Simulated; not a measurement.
Crystal: TiNi.

```xyz
2
Lattice="2.9881 0.0000 0.0000 0.0000 2.9881 0.0000 0.0000 0.0000 2.9881" Properties=species:S:1:pos:R:3 pbc="T T T"
Ni    0.0000    0.0000    0.0000
Ti    1.4940    1.4940    1.4940
```

The cell comes from a database or a generator and needn't be the stable form of this composition.

- Program: an electronic-structure code
- Task: relaxation of cell and atoms
- Functional: PBEsol
- Potentials or basis: all-electron LAPW, scalar-relativistic
- Basis error allowed: 0.001 eV/atom
- k mesh: 7 × 7 × 7
- Occupations: fermi-dirac, width 0.05 eV
- Spin: collinear spin, ferromagnetic start
- Starting moments: [1.0, 1.0] μB

At the start: volume 13.34 Å³/atom.

Q: How do energy, volume and symmetry change on relaxing?

A: Over 3 steps the energy falls by 2.6 meV/atom and the volume is 13.09 Å³/atom (-1.9 %); space group Pm-3m (No. 221, to 0.05 Å); moment 0.00 μB per cell.

The path:
| step | energy change (eV) | largest force (eV/Å) | volume (Å³) |
| --- | --- | --- | --- |
| 1 | 0.0000 | 0.0000 | 26.68 |
| 2 | -0.0053 | 0.0000 | 26.17 |
| 3 | -0.0053 | 0.0000 | 26.17 |

Final structure:
```yaml
crystal:
  lattice:
    - [2.96907, 0.00000, 0.00000]
    - [0.00000, 2.96907, 0.00000]
    - [0.00000, 0.00000, 2.96907]
  atoms:
    - { symbol: Ni, position: [0.00000, 0.00000, 0.00000] }
    - { symbol: Ti, position: [0.50000, 0.50000, 0.50000] }
```

Caveat: the k mesh is thin for a metal, which can move the energy by tens of meV per atom; the starting moments weren't kept.

Time and hardware: the PBEsol cell relaxation behind this (2 atoms in its input) took 20 s of wall time on 2 threads of Arm Neoverse V1, with a peak memory of 0.38 GiB. Command: `dft run input.yaml --threads 2 --pin off --max-ram 6144MiB --backend cpu --events-out ev --progress --plain --runs-dir out`. The host was shared, so the time is rough. The program was a development build.
